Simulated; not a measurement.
The system is Fe.

```
Fe
1.0
     0.00000    1.94174    1.96511
     1.49844    0.00000    1.96511
     1.49844    1.94174    0.00000
Fe
1
Direct
  0.00000 0.00000 0.00000
```

Base run:

```yaml
Program: an electronic-structure code
Functional: r2SCAN
Potentials_or_basis: all-electron LAPW, scalar-relativistic
Cutoff: 316 eV (chosen from the basis error)
Basis_error_allowed: 0.001 eV/atom
k_mesh: 13 × 13 × 13
Occupations: fermi-dirac, width 0.05 eV
Spin: collinear spin, ferromagnetic start
Starting_moments: "[3.0] μB"
```

Its results: pressure 6.5 GPa; net moment 2.64 μB per cell; site moments Fe +2.77 μB.

**Question.** The run is repeated on the same cell with these changes: functional from r2SCAN to PBEsol. What comes out?

**Answer.** Pressure -10.5 GPa; net moment 2.17 μB per cell; site moments Fe +2.22 μB.

Wall times: PBEsol band structure, 38 s; r2SCAN band structure, 54 s. They ran on 2 threads of AMD EPYC 7R43 (Zen 3). Each time covers all that its run computed. The hosts were shared, and the program was a development build.
